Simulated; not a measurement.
Crystal: CoPd.

```xyz
2
Lattice="1.3459 0.7771 4.2939 -1.3459 0.7771 4.2939 0.0000 -1.5541 4.2939" Properties=species:S:1:pos:R:3 pbc="T T T"
Pd    0.0000    0.0000    6.4409
Co    0.0000    0.0000    0.0000
```

The cell comes from a database or a generator and needn't be the stable form of this composition.

```yaml
Program: an electronic-structure code
Task: relaxation of cell and atoms
Functional: PBE0
Potentials_or_basis: built-in PAW
Cutoff: "420 eV (not typed: the program's choice for these potentials)"
k_mesh: 6 × 6 × 6
Occupations: fermi-dirac, width 0.05 eV
Spin: collinear spin, ferromagnetic start
Starting_moments: "[0.0, 2.0] μB"
```

At the start: volume 13.47 Å³/atom.

**Question.** Where does the relaxation end?

**Answer.** It ends after 7 steps and the volume is 13.82 Å³/atom (+2.5 %); space group R-3m (No. 166, to 0.05 Å); moment 2.27 μB per cell.

Step by step:
| step | energy change (eV) | largest force (eV/Å) | volume (Å³) |
| --- | --- | --- | --- |
| 1 | 0.0000 | 0.0000 | 26.95 |
| 2 | -0.0088 | 0.0000 | 27.68 |
| 3 | -0.0089 | 0.0000 | 27.65 |
| 4 | -0.0089 | 0.0000 | 27.64 |
| 5 | -0.0106 | 0.0000 | 27.64 |
| 6 | -0.0106 | 0.0000 | 27.63 |
| 7 | -0.0106 | 0.0000 | 27.63 |

Final structure:
```
CELL_PARAMETERS angstrom
1.36180 0.78624 4.30124
-1.36180 0.78624 4.30124
0.00000 -1.57247 4.30124
ATOMIC_POSITIONS crystal
Pd 0.50000 0.50000 0.50000
Co 0.00000 0.00000 0.00000
```

Caveat: the k mesh is coarse (spacing up to 0.46 Å⁻¹), so the values aren't converged, least of all with exact exchange; the magnetic or orbital state may not be the lowest; the plane-wave basis is chosen anew once the cell has moved, so the energies of steps on either side of that aren't comparable; the pressure holds a Pulay correction of +0.4 GPa for the finite cutoff; the PAW data sets come from PBE, with cores solved anew for the run's functional, which leaves a small shift of forces and pressure.

The PBE0 cell relaxation behind this (2 atoms in its input) took 7.8 min of wall time on 2 threads of Arm Neoverse V1, with a peak memory of 1.3 GiB. The command was `dft run input.yaml --threads 2 --pin off --max-ram 5632MiB --backend cpu --events-out ev --progress --plain --runs-dir out`. The host was shared, and the program was a development build.
